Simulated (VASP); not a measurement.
# InTe (I4/mcm) in VASP: further runs

One crystal, InTe, is run at these levels: PBEsol; tasks: single point.

All numbers are computed with VASP 6.6.1; they aren't measurements. Logs are shortened: lines on timing, memory, paths and dates and some standing lists are left out, and cuts for length are marked.

### 1 The crystal as given

Symmetry: I4/mcm, No. 140, tetragonal system. Conventional cell: a = 8.292 Å, b = 8.292 Å, c = 7.084 Å, α = 90.00°, β = 90.00°, γ = 90.00°. In (site symmetry 422) is surrounded by 8 Te at 3.50 Å and 2 In at 3.54 Å. Around In (site symmetry -42m) lie 4 Te at 2.83 Å. Te (site symmetry m2m) has 2 In at 2.83 Å as nearest neighbours.

The cell is a database's computed one.

### 2 Single point, PBEsol

INCAR

```
SYSTEM = InTe
PREC = Accurate ; ENCUT = 520
EDIFF = 1E-6 ; ISMEAR = 0
SIGMA = 0.1 ; LREAL = .False.
LASPH = .True. ; NELM = 100
ALGO = Fast ; ISIF = 2
LWAVE = .False. ; LCHARG = .True.
GGA = PS ; LELF = .True.
LVHAR = .True. ; NBANDS = 48
```

KPOINTS

```
Automatic mesh
0
Gamma
  8 8 8
  0 0 0
```

POSCAR

```
InTe
1.0
   -4.1459430575      4.1459430575      3.5421841504
    4.1459430575     -4.1459430575      3.5421841504
    4.1459430575      4.1459430575     -3.5421841504
In Te
4 4
Direct
    0.7500000000      0.7500000000      0.0000000000
    0.2500000000      0.2500000000      0.0000000000
    0.2500000000      0.7500000000      0.5000000000
    0.7500000000      0.2500000000      0.5000000000
    0.6884874576      0.1884874576      0.8769749152
    0.1884874576      0.3115125424      0.5000000000
    0.8115125424      0.6884874576      0.5000000000
    0.3115125424      0.8115125424      0.1230250848
```

Potentials or basis: VASP PAW PBE potentials, release 64 (In_d, Te).

On the command line:

```console
> cat potpaw_PBE.64/In_d/POTCAR potpaw_PBE.64/Te/POTCAR > POTCAR
> mpirun -np 1 vasp_std > vasp.out
```

OUTCAR:

```text
SYSTEM = InTe
   PREC = Accurate
   ENCUT = 520
   EDIFF = 1E-6
   ISMEAR = 0
   LREAL = .False.
   LASPH = .True.
   NELM = 100
   ISIF = 2
   GGA = PS

 ion  position               nearest neighbor table
   1  0.750  0.750  0.000-   5 3.50   8 3.50   7 3.50   6 3.50   7 3.50   6 3.50   5 3.50   8 3.50
                             2 3.54   2 3.54
   2  0.250  0.250  0.000-   5 3.50   8 3.50   6 3.50   7 3.50   6 3.50   7 3.50   8 3.50   5 3.50
                             1 3.54   1 3.54
   3  0.250  0.750  0.500-   6 2.83   7 2.83   5 2.83   8 2.83   4 3.54   4 3.54
   4  0.750  0.250  0.500-   6 2.83   7 2.83   8 2.83   5 2.83   3 3.54   3 3.54
   5  0.688  0.188  0.877-   3 2.83   4 2.83   1 3.50   2 3.50   2 3.50   1 3.50
   6  0.188  0.312  0.500-   3 2.83   4 2.83   1 3.50   2 3.50   2 3.50   1 3.50
   7  0.812  0.688  0.500-   3 2.83   4 2.83   2 3.50   1 3.50   1 3.50   2 3.50
   8  0.312  0.812  0.123-   4 2.83   3 2.83   1 3.50   2 3.50   2 3.50   1 3.50

  LATTYP: Found a body centered tetragonal cell.
 ALAT       =     8.2918861150
 C/A-ratio  =     0.8543735650

  Lattice vectors:

 A1 = (  -4.1459430575,   4.1459430575,   3.5421841504)
 A2 = (   4.1459430575,  -4.1459430575,   3.5421841504)
 A3 = (   4.1459430575,   4.1459430575,  -3.5421841504)

Analysis of symmetry for initial positions (statically):
=====================================================================
 Subroutine PRICEL returns:
 Original cell was already a primitive cell.

 Routine SETGRP: Setting up the symmetry group for a
 body centered tetragonal supercell.

 Subroutine GETGRP returns: Found 16 space group operations
 (whereof  8 operations were pure point group operations)
 out of a pool of 16 trial point group operations.

The static configuration has the point symmetry C_4h.
 The point group associated with its full space group is D_4h.

Analysis of symmetry for dynamics (positions and initial velocities):
=====================================================================
 Subroutine PRICEL returns:
 Original cell was already a primitive cell.

 Routine SETGRP: Setting up the symmetry group for a
 body centered tetragonal supercell.

 Subroutine GETGRP returns: Found 16 space group operations
 (whereof  8 operations were pure point group operations)
 out of a pool of 16 trial point group operations.

The dynamic configuration has the point symmetry C_4h.
 The point group associated with its full space group is D_4h.

 Subroutine INISYM returns: Found 16 space group operations
 (whereof  8 operations are pure point group operations),
 and found     1 'primitive' translations

----------------------------------------------------------------------------------------

                                     Primitive cell

  volume of cell :     243.5442

  direct lattice vectors                    reciprocal lattice vectors
    -4.145943058  4.145943058  3.542184150     0.000000000  0.120599823  0.141155846
     4.145943058 -4.145943058  3.542184150     0.120599823  0.000000000  0.141155846
     4.145943058  4.145943058 -3.542184150     0.120599823  0.120599823  0.000000000

  length of vectors
     6.850164686  6.850164686  6.850164686     0.185659070  0.185659070  0.170553906

  position of ions in fractional coordinates (direct lattice)
     0.750000000  0.750000000  0.000000000
     0.250000000  0.250000000  0.000000000
     0.250000000  0.750000000  0.500000000
     0.750000000  0.250000000  0.500000000
     0.688487458  0.188487458  0.876974915
     0.188487458  0.311512542  0.500000000
     0.811512542  0.688487458  0.500000000
     0.311512542  0.811512542  0.123025085

  ion indices of the primitive-cell ions
   primitive index   ion index
                 1           1
                 2           2
                 3           3
                 4           4
                 5           5
                 6           6
                 7           7
                 8           8

----------------------------------------------------------------------------------------

 KPOINTS: Automatic mesh

Automatic generation of k-mesh.
 Grid dimensions read from file:
 generate k-points for:    8    8    8

 Generating k-lattice:

  Cartesian coordinates                     Fractional coordinates (reciprocal lattice)
     0.000000000  0.015074978  0.017644481     0.125000000  0.000000000  0.000000000
     0.015074978  0.000000000  0.017644481     0.000000000  0.125000000  0.000000000
     0.015074978  0.015074978  0.000000000     0.000000000  0.000000000  0.125000000

  Length of vectors
     0.023207384  0.023207384  0.021319238

  Shift w.r.t. Gamma in fractional coordinates (k-lattice)
     0.000000000  0.000000000  0.000000000

 Subroutine IBZKPT returns following result:
 ===========================================

 Found     59 irreducible k-points:

 Following reciprocal coordinates:
            Coordinates               Weight
  0.000000  0.000000  0.000000      1.000000
  0.125000  0.000000  0.000000      8.000000
  0.250000  0.000000  0.000000      8.000000
  0.375000  0.000000 -0.000000      8.000000
  0.500000  0.000000  0.000000      4.000000
  0.125000  0.125000  0.000000      8.000000
[... 16 lines left out ...]
  0.250000  0.125000  0.125000     16.000000
  0.375000  0.125000  0.125000      8.000000
 [... further k-points ...]
   k-points           NKPTS =     59   k-points in BZ     NKDIM =     59   number of bands    NBANDS=     48
   number of dos      NEDOS =    301   number of ions     NIONS =      8
   total plane-waves  NPLWV = 157464
   dimension x,y,z NGX =    54 NGY =   54 NGZ =   54
   dimension x,y,z NGXF=   108 NGYF=  108 NGZF=  108
   ions per type =               4   4
   NGX,Y,Z   is equivalent  to a cutoff of  13.11, 13.11, 13.11 a.u.
   NGXF,Y,Z  is equivalent  to a cutoff of  26.21, 26.21, 26.21 a.u.
 SYSTEM =  InTe
   PREC   = accura    normal or accurate (medium, high low for compatibility)
   ISTART =      0    job   : 0-new  1-cont  2-samecut
   ICHARG =      2    charge: 1-file 2-atom 10-const
   ISPIN  =      1    spin polarized calculation?
   LNONCOLLINEAR =      F non collinear calculations
   LSORBIT =      F    spin-orbit coupling
   LASPH  =      T    aspherical Exc in radial PAW
   ENCUT  =  520.0 eV  38.22 Ry    6.18 a.u.  12.74 12.74 12.74*2*pi/ulx,y,z
   NELM   =    100;   NELMIN=  2; NELMDL= -5     # of ELM steps
   EDIFF  = 0.1E-05   stopping-criterion for ELM
   LREAL  =      F    real-space projection
   EDIFFG = 0.1E-04   stopping-criterion for IOM
   NSW    =      0    number of steps for IOM
   IBRION =     -1    ionic relax: 0-MD 1-quasi-New 2-CG
   NFREE  =      0    steps in history (QN), initial steepest desc. (CG)
   ISIF   =      2    stress and relaxation
   ISYM   =      2    0-nonsym 1-usesym 2-fastsym
   POTIM  = 0.5000    time-step for ionic-motion
   TEBEG  =    0.0;   TEEND  =   0.0 temperature during run
   PSTRESS=    0.0 pullay stress
   NELECT =      76.0000    total number of electrons
   NUPDOWN=      -1.0000    fix difference up-down
   EMIN   =  10.00;   EMAX   =-10.00  energy-range for DOS
   EFERMI =   0.00;   METHOD = LEGACY
   ISMEAR =     0;   SIGMA  =   0.10  broadening in eV -4-tet -1-fermi 0-gaus
   EFERMI_NEDOS =   21; number of points for ismear=-14 and -15
   IALGO  =     68    algorithm
   IMIX   =      4    mixing-type and parameters
     AMIX     =   0.40;   BMIX     =  1.00
     AMIX_MAG =   1.60;   BMIX_MAG =  1.00
  volume/ion in A,a.u.               =      30.44       205.44
  Fermi-wavevector in a.u.,A,eV,Ry     =   1.110419  2.098387 16.776387  1.233030
  Thomas-Fermi vector in A             =   2.246970
   LORBIT       =      0    0 simple, 1 ext, 2 COOP (PROOUT), +10 PAW based schemes
   GGA     = PS    functional components
   LHFCALC =     F    Hartree Fock is set to
   AEXX    =    0.0000 exact exchange contribution
   IVDW    =     0    specifies the selected vdW correction
   LEPSILON=     F    determine dielectric tensor
   LRPA    =     F    only Hartree local field effects (RPA)
 non-spin polarized calculation
 RMM-DIIS sequential band-by-band and
 Gauss-broadening in eV      SIGMA  =   0.10
  energy-cutoff  :      520.00
  volume of cell :      243.54
 maximum number of plane-waves:      6617
 NGX is ok and might be reduce to    54
   NGX = 25   NGY = 25   NGZ = 25

 number of electron      75.9999982 magnetization

 Free energy of the ion-electron system (eV)
  ---------------------------------------------------
  ext. energy  EPLUGINS =         0.00000000
  ---------------------------------------------------
  free energy    TOTEN  =       -28.07525494 eV

  energy without entropy =      -28.07051538  energy(sigma->0) =      -28.07288516

 E-fermi :   6.5203     XC(G=0):  -9.6655

 val. band max:        6.4731699671   @ k =  -0.3750  -0.3750   0.3750
 cond. band min:       6.5563402807   @ k =   0.5000   0.5000   0.5000
 fundamental gap:      0.0831703136
 Fermi energy:         6.5202879803

 k-point     1 :       0.0000    0.0000    0.0000
  band No.  band energies     occupation
      1      -8.6997      2.00000
      2      -8.6997      2.00000
      3      -8.6403      2.00000
      4      -8.6209      2.00000
      5      -8.5338      2.00000
      6      -8.5173      2.00000
[... 40 lines left out ...]
     47      11.0003      0.00000
     48      11.0119      0.00000

 k-point     2 :       0.1250    0.0000    0.0000
  band No.  band energies     occupation
      1      -8.6952      2.00000
      2      -8.6950      2.00000
      3      -8.6322      2.00000
      4      -8.6173      2.00000
      5      -8.5362      2.00000
      6      -8.5218      2.00000
[... 1114 lines left out ...]
 k-point    24 :       0.3750    0.1250    0.1250
  band No.  band energies     occupation
      1      -8.6610      2.00000
      2      -8.6610      2.00000
      3      -8.5802      2.00000
      4      -8.5802      2.00000
      5      -8.5556      2.00000
      6      -8.5556      2.00000
[... 40 lines left out ...]
     47       9.9540      0.00000
     48       9.9543      0.00000

 [... further k-points ...]

------------------------ aborting loop because EDIFF is reached ----------------------------------------

  FORCE on cell =-STRESS in cart. coord.  units (eV):
  Direction    XX          YY          ZZ          XY          YZ          ZX
  --------------------------------------------------------------------------------------
  -------------------------------------------------------------------------------------
  Total        0.0537687      0.0537687     -0.0017616      0.0000000      0.0000000      0.0000000
  in kB        0.3537220      0.3537220     -0.0115889      0.0000000      0.0000000      0.0000000
  external PRESSURE =       0.2319517 kB  Pullay stress =       0.0000000 kB

 VOLUME and BASIS-vectors are now :
 -----------------------------------------------------------------------------
  energy-cutoff  :      520.00
  volume of cell :      243.54
      direct lattice vectors                 reciprocal lattice vectors
    -4.145943058  4.145943058  3.542184150     0.000000000  0.120599823  0.141155846
     4.145943058 -4.145943058  3.542184150     0.120599823  0.000000000  0.141155846
     4.145943058  4.145943058 -3.542184150     0.120599823  0.120599823  0.000000000

 POSITION                                       TOTAL-FORCE (eV/Angst)
 -----------------------------------------------------------------------------------
      0.00000      0.00000      5.31328        -0.000000      0.000000      0.000000
      0.00000      0.00000      1.77109        -0.000000      0.000000      0.000000
      4.14594      0.00000      1.77109         0.000000      0.000000      0.000000
      0.00000      4.14594      1.77109         0.000000      0.000000      0.000000
      1.56292      5.70886     -0.00000         0.012983      0.012983      0.000000
      2.58303      1.56292      0.00000        -0.012983      0.012983      0.000000
      1.56292      2.58303      3.54218         0.012983     -0.012983      0.000000
      2.58303     -1.56292      3.54218        -0.012983     -0.012983     -0.000000
 -----------------------------------------------------------------------------------
    total drift:                               -0.000000     -0.000000      0.000000

  FREE ENERGIE OF THE ION-ELECTRON SYSTEM (eV)
  ---------------------------------------------------
  free  energy   TOTEN  =       -28.0752549437 eV

  energy  without entropy=      -28.0705153765  energy(sigma->0) =      -28.07288516
```

Run time: 13 min. Hardware: 1 thread of Intel Xeon 6975P-C (Granite Rapids), shared host; peak memory 0.73 GiB.

Results:

- Free energy: -28.0753 eV
- Pressure: 0.0 GPa
- Largest force: 0.018 eV/Å
- Band gap on the k mesh: none (metal or under the smearing width)

Forces in eV/Å, atoms in the order of the input:
```
In   0.000  0.000  0.000
In   0.000  0.000  0.000
In   0.000  0.000  0.000
In   0.000  0.000  0.000
Te   0.013  0.013  0.000
Te  -0.013  0.013  0.000
Te   0.013 -0.013  0.000
Te  -0.013 -0.013  0.000
```

Caveat: the PAW data sets were made with another functional, which shifts forces and pressure a little. The run has no spin-orbit coupling, so splittings on Te are missing.

### 3 Single point, PBEsol

INCAR

```
SYSTEM = InTe
PREC     = Accurate       ! precision mode
ENCUT    = 520            ! plane-wave cutoff, eV
EDIFF    = 1E-7           ! SCF threshold, eV
ISMEAR   = 0              ! smearing method
SIGMA    = 0.1            ! smearing width, eV
LREAL    = .False.        ! projectors in reciprocal space
LASPH    = .True.         ! aspherical terms in the spheres
NELM     = 100            ! most SCF steps
ALGO     = Fast           ! electronic algorithm
ISIF     = 2              ! what is computed and relaxed
LWAVE    = .False.        ! write WAVECAR
LCHARG   = .False.        ! write CHGCAR
GGA      = PS             ! functional
NBANDS   = 48             ! bands
```

KPOINTS

```
regular mesh
0
Gamma
  6 6 6
  0 0 0
```

POSCAR is that of step 2.

Potentials or basis: VASP PAW PBE potentials, release 64 (In_d, Te).

On the command line:

```console
> cat potpaw_PBE.64/In_d/POTCAR potpaw_PBE.64/Te/POTCAR > POTCAR
> mpirun -np 1 vasp_std > vasp.out
```

Wall time 9.6 min (1 thread of Intel Xeon Platinum 8259CL at 2.50GHz (Skylake/Cascade Lake), shared host); peak memory 0.55 GiB.

The run converged. Its results:

```yaml
Free_energy: -28.0733 eV
Pressure: 0.1 GPa
Largest_force: 0.023 eV/Å
Band_gap_on_the_k_mesh: none (metal or under the smearing width)
```

Forces in eV/Å, atoms in the order of the input:
```
In   0.000  0.000  0.000
In   0.000  0.000  0.000
In   0.000  0.000  0.000
In   0.000  0.000  0.000
Te   0.016  0.016  0.000
Te  -0.016  0.016  0.000
Te   0.016 -0.016  0.000
Te  -0.016 -0.016  0.000
```

Levels at points of the mesh, in eV from the Fermi level:
| k point | band 36 | band 37 | band 38 | band 39 | band 40 | band 41 |
| --- | --- | --- | --- | --- | --- | --- |
| (0.00, 0.00, 0.00) | -1.81 | -1.13 | -1.05 | 1.14 | 2.05 | 2.87 |
| (0.50, 0.00, 0.00) | -1.81 | -1.19 | -1.19 | 0.72 | 0.72 | 1.88 |
| (0.50, 0.50, 0.00) | -1.86 | -1.77 | -0.80 | 0.69 | 1.23 | 1.23 |
| (0.50, 0.50, 0.50) | -1.68 | -1.14 | 0.06 | 0.41 | 1.13 | 1.69 |

Caveat: the PAW data sets were made with another functional, which shifts forces and pressure a little.
